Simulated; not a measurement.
A run of the program:

input.yaml

```yaml
crystal:
  lattice:
    - [4.1521, 0.0, 0.0]
    - [-2.07605, 3.5958240791, 0.0]
    - [0.0, 0.0, 5.6719]
  atoms:
    - { symbol: Te, position: [0.6666666667, 0.3333333333, 0.75] }
    - { symbol: Te, position: [0.3333333333, 0.6666666667, 0.25] }
    - { symbol: Pd, position: [0.0, 0.0, 0.5] }
    - { symbol: Pd, position: [0.0, 0.0, 0.0] }
kpoints:
  mp_grid: { grid: [7, 7, 5] }
  band_path:
    path:
      - [0.0, 0.0, 0.0]
      - [0.5, 0.0, 0.0]
      - [0.3333333333, 0.3333333333, 0.0]
      - [0.0, 0.0, 0.0]
      - [0.0, 0.0, 0.5]
      - [0.5, 0.0, 0.5]
      - [0.3333333333, 0.3333333333, 0.5]
      - [0.0, 0.0, 0.5]
    npoints: 8
scf:
  occupations: { method: fermi_dirac, width: 0.05 }
hamiltonian:
  xc: r2scan
  pseudopotentials: { kind: all_electron, lapw: { basis_error: 0.002 } }
output:
  forces: true
  stress: true
  eigenvalues: true
```

Potentials or basis: all-electron LAPW, scalar-relativistic.

The run is started by

```sh
$ dft run input.yaml --threads 2 --pin off --max-ram 8192MiB --backend cpu --events-out ev --progress --plain --runs-dir out
```

Hardware: 2 threads of Arm Neoverse V2, on a shared host.

Problem. Estimate the wall time of this run.

Solution. Run time: 26 s on 2 threads of Arm Neoverse V2 (shared host), peak memory 0.64 GiB. Counts: scf iterations 8, plane waves 687, k points 24, bands 51.
